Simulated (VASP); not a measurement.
# Na₂S: training a force field on the fly

Na₂S, Fm-3m (no. 225), 24 atoms in the cell. PBE, machine-learned force field trained on the fly; PAW potentials S, Na (PBE set).

## Input

INCAR.step1:
```
PREC = Normal
ENCUT = 290
EDIFF = 1E-5
LREAL = Auto
ALGO = Fast
NELMIN = 4
NELM = 100
ISYM = 0
ISMEAR = 0
SIGMA = 0.05
LWAVE = False
LCHARG = False
IBRION = 0
ISIF = 2
TEBEG = 1280
POTIM = 2.0
RANDOM_SEED = 783565 0 0
MDALGO = 1
ANDERSEN_PROB = 0.1
NSW = 80
ML_LMLFF = True
ML_MODE = train
ML_CTIFOR = 1E-6
ML_ICRITERIA = 0
ML_NMDINT = 1
```

INCAR.step2:
```
PREC = Normal
ENCUT = 290
EDIFF = 1E-5
LREAL = Auto
ALGO = Fast
NELMIN = 4
NELM = 100
ISYM = 0
ISMEAR = 0
SIGMA = 0.05
LWAVE = False
LCHARG = False
IBRION = 0
ISIF = 2
TEBEG = 768
POTIM = 2.0
RANDOM_SEED = 941721 0 0
MDALGO = 3
LANGEVIN_GAMMA = 10 10
NSW = 1500
TEEND = 1600
ML_LMLFF = True
ML_MODE = train
ML_CTIFOR = 0.02
```

INCAR.step3:
```
PREC = Normal
ENCUT = 290
EDIFF = 1E-5
LREAL = Auto
ALGO = Fast
NELMIN = 4
NELM = 100
ISYM = 0
ISMEAR = 0
SIGMA = 0.05
LWAVE = False
LCHARG = False
ML_LMLFF = True
ML_MODE = refit
```

INCAR.step4:
```
PREC = Normal
ENCUT = 290
ISYM = 0
ISMEAR = 0
SIGMA = 0.05
LWAVE = False
LCHARG = False
ML_LMLFF = True
ML_MODE = run
NWRITE = 2
IBRION = -1
NSW = 0
```

INCAR.step5:
```
PREC = Normal
ENCUT = 290
EDIFF = 1E-5
LREAL = Auto
ALGO = Fast
NELMIN = 4
NELM = 100
ISYM = 0
ISMEAR = 0
SIGMA = 0.05
LWAVE = False
LCHARG = False
```

INCAR.step6:
```
PREC = Normal
ENCUT = 290
ISYM = 0
ISMEAR = 0
SIGMA = 0.05
LWAVE = False
LCHARG = False
ML_LMLFF = True
ML_MODE = run
NWRITE = 0
IBRION = 2
NSW = 300
EDIFFG = -2E-4
ISIF = 2
```

INCAR.step9:
```
PREC = Normal
ENCUT = 290
ISYM = 0
ISMEAR = 0
SIGMA = 0.05
LWAVE = False
LCHARG = False
ML_LMLFF = True
ML_MODE = run
NWRITE = 0
IBRION = 6
NFREE = 2
POTIM = 0.01
NSW = 1
PHON_LMC = True
PHON_NSTRUCT = -1
ISIF = 2
```

KPOINTS:
```
k-points
0
Gamma
  1 1 1
```

POSCAR.step1:
```
Na2S
1.0
    6.5470000000      0.0000000000      0.0000000000
    0.0000000000      6.5470000000      0.0000000000
    0.0000000000      0.0000000000     13.0940000000
S Na
8 16
Direct
   -0.0031538100     -0.0079239400     -0.0008770000
    0.0063448900     -0.0003052100      0.4993910200
   -0.0048797400      0.4913481100      0.2461527900
    0.0097185000      0.4989394700      0.7514608500
    0.5174864200      0.0094601600      0.2511425300
    0.4942650800     -0.0007528000      0.7542511000
    0.5059232200      0.4943517500      0.0046280300
    0.5094949700      0.5020656800      0.4952684400
    0.2602502300      0.2601031000      0.3751785600
    0.2414753300      0.2444439700      0.8736741500
    0.2408308200      0.7547479100      0.3749099900
    0.2500711400      0.7564651700      0.8728823800
    0.2578447400      0.7442916900      0.1170162000
    0.2590750100      0.7470948800      0.6234892800
    0.2410450900      0.2461410700      0.1251025300
    0.2465380400      0.2427787900      0.6258770300
    0.7463741200      0.2386762900      0.1194100200
    0.7467103700      0.2462692200      0.6232029300
    0.7459726700      0.7428921200      0.1222070900
    0.7492766500      0.7657120500      0.6278678100
    0.7469243100      0.7507170400      0.3829234900
    0.7472171000      0.7444213700      0.8748908300
    0.7499180100      0.2413082900      0.3758255600
    0.7548071900      0.2461209200      0.8727913800
```

Commands (each step's output is kept before the next begins):
```
cat potpaw_PBE.64/S/POTCAR potpaw_PBE.64/Na/POTCAR > POTCAR
cp INCAR.step1 INCAR
cp POSCAR.step1 POSCAR
mpirun -np 4 vasp_gam > vasp.out
cp ML_ABN ../ML_AB
cp CONTCAR POSCAR
cp ../ML_AB ML_AB
cp INCAR.step2 INCAR
mpirun -np 4 vasp_gam > vasp.out
cp ML_ABN ../ML_AB
cp CONTCAR POSCAR
cp ../ML_AB ML_AB
cp INCAR.step3 INCAR
mpirun -np 4 vasp_gam > vasp.out
cp ML_FFN ../ML_FF
cp ../ML_FF ML_FF
rm ML_AB
cp INCAR.step4 INCAR
mpirun -np 4 vasp_gam > vasp.out
cp INCAR.step5 INCAR
mpirun -np 4 vasp_gam > vasp.out
cp INCAR.step6 INCAR
mpirun -np 4 vasp_gam > vasp.out
cp CONTCAR ../POSCAR.min
cp CONTCAR POSCAR
cp INCAR.step5 INCAR
mpirun -np 4 vasp_gam > vasp.out
cp INCAR.step4 INCAR
mpirun -np 4 vasp_gam > vasp.out
cp INCAR.step9 INCAR
mpirun -np 4 vasp_gam > vasp.out
cp DYNMATFULL ../DYNMATFULL
```

## Result

- Force error of the fit (eV/Å): 0.035
- Energy error of the fit (eV/atom): 0.0014

The training runs are MD at 768 to 1600 K, 3.2 ps in all.

Between the last frame of the training run and the structure relaxed on the force field, the force field gives 4.247 eV and DFT 4.353 eV.

So the force field is off by 0.11 eV there.

ML_LOGFILE.step1:
```
# STATUS This line describes the overall status of each step.
# STATUS
# STATUS nstep ..... MD time step or input structure counter
# STATUS state ..... One-word description of step action
# STATUS             - "accurate"  (1) : Errors are low, force field is used
# STATUS             - "threshold" (2) : Errors exceeded threshold, structure is sampled from ab initio
# STATUS             - "learning"  (3) : Stored configurations are used for training force field
# STATUS             - "critical"  (4) : Errors are high, ab initio sampling and learning is enforced
# STATUS             - "predict"   (5) : Force field is used in prediction mode only, no error checking
# STATUS             - "predfast"  (6) : Prediction mode only, no error checking, no error estimates
# STATUS             - "interval"  (7) : Errors exceeded threshold, but too close to last sampling (ML_NMDINT)
# STATUS is ........ Integer representation of above one-word description (integer in parenthesis)
# STATUS doabin .... Perform ab initio calculation (T/F)
# STATUS iff ....... Force field available (T/F, False after startup hints to possible convergence problems)
[... 34 lines left out ...]
BEEF                   77   2.16776061E-05   2.38503631E-02   1.17955394E-02   1.00000000E-06   2.65878642E-01   1.89042012E-01
BEEF                   78   2.16716242E-05   2.34934412E-02   1.18543399E-02   1.00000000E-06   2.73206886E-01   1.91371806E-01
BEEF                   79   2.13500966E-05   2.37795798E-02   1.18344891E-02   1.00000000E-06   2.77194609E-01   1.92294193E-01
BEEF                   80   2.13855701E-05   2.42719902E-02   1.19098174E-02   1.00000000E-06   2.85392515E-01   1.94010145E-01
ERR                    77   5.76617712E-04   2.84746420E-02   1.92123201E+00
ERR                    78   6.45426699E-04   2.90939772E-02   1.91863875E+00
ERR                    79   5.76909971E-04   2.89135238E-02   1.89497760E+00
ERR                    80   5.72424919E-04   2.90799077E-02   1.89897211E+00
```

ML_LOGFILE.step2:
```
# STATUS This line describes the overall status of each step.
# STATUS
# STATUS nstep ..... MD time step or input structure counter
# STATUS state ..... One-word description of step action
# STATUS             - "accurate"  (1) : Errors are low, force field is used
# STATUS             - "threshold" (2) : Errors exceeded threshold, structure is sampled from ab initio
# STATUS             - "learning"  (3) : Stored configurations are used for training force field
# STATUS             - "critical"  (4) : Errors are high, ab initio sampling and learning is enforced
# STATUS             - "predict"   (5) : Force field is used in prediction mode only, no error checking
# STATUS             - "predfast"  (6) : Prediction mode only, no error checking, no error estimates
# STATUS             - "interval"  (7) : Errors exceeded threshold, but too close to last sampling (ML_NMDINT)
# STATUS is ........ Integer representation of above one-word description (integer in parenthesis)
# STATUS doabin .... Perform ab initio calculation (T/F)
# STATUS iff ....... Force field available (T/F, False after startup hints to possible convergence problems)
[... 34 lines left out ...]
BEEF                 1497   3.04564995E-05   5.29778135E-02   2.05907108E-02   5.02840748E-02   6.43685773E-01   4.96562052E-01
BEEF                 1498   3.09963860E-05   5.58103367E-02   2.08846575E-02   5.02840748E-02   6.50191573E-01   5.00479748E-01
BEEF                 1499   3.17434265E-05   5.83252937E-02   2.13042843E-02   5.02840748E-02   6.60317652E-01   5.07728459E-01
BEEF                 1500   3.22305686E-05   5.47924494E-02   2.05668984E-02   5.01283987E-02   5.47016535E-01   4.27141611E-01
ERR                  1349   1.26242919E-03   3.50775198E-02   1.78101109E+00
ERR                  1407   1.30940303E-03   3.51939159E-02   1.80446925E+00
ERR                  1475   1.37001690E-03   3.58783018E-02   1.82935377E+00
ERR                  1500   1.44141408E-03   3.59296708E-02   1.82108516E+00
```

ML_LOGFILE.step3:
```
# STATUS This line describes the overall status of each step.
# STATUS
# STATUS nstep ..... MD time step or input structure counter
# STATUS state ..... One-word description of step action
# STATUS             - "accurate"  (1) : Errors are low, force field is used
# STATUS             - "threshold" (2) : Errors exceeded threshold, structure is sampled from ab initio
# STATUS             - "learning"  (3) : Stored configurations are used for training force field
# STATUS             - "critical"  (4) : Errors are high, ab initio sampling and learning is enforced
# STATUS             - "predict"   (5) : Force field is used in prediction mode only, no error checking
# STATUS             - "predfast"  (6) : Prediction mode only, no error checking, no error estimates
# STATUS             - "interval"  (7) : Errors exceeded threshold, but too close to last sampling (ML_NMDINT)
# STATUS is ........ Integer representation of above one-word description (integer in parenthesis)
# STATUS doabin .... Perform ab initio calculation (T/F)
# STATUS iff ....... Force field available (T/F, False after startup hints to possible convergence problems)
[... 19 lines left out ...]
# BEEF bee_max_stress ... Bayesian error estimate of stresses (max) (kB)
# BEEF bee_ave_stress ... Bayesian error estimate of stresses (average) (kB)
# BEEF              nstep       bee_energy    bee_max_force    bee_ave_force        threshold   bee_max_stress   bee_ave_stress
# BEEF                  2                3                4                5                6                7                8
# SPRSC This line shows the results of sparsification regarding the number
# SPRSC of reference structures and local reference configurations.
# SPRSC
STATUS                  0  learning  3      T      F         0         0
STATUS                  1  accurate  1      F      T         1         1
SPRSC                   0       208       208 S        512       512 Na      1163      1163
ERR                     0   1.39677403E-03   3.51737216E-02   1.58849083E+00
```

VASP 6.6.1 took 506 s on 4 cores (AMD EPYC 9R45 (Zen 5)), a shared host.
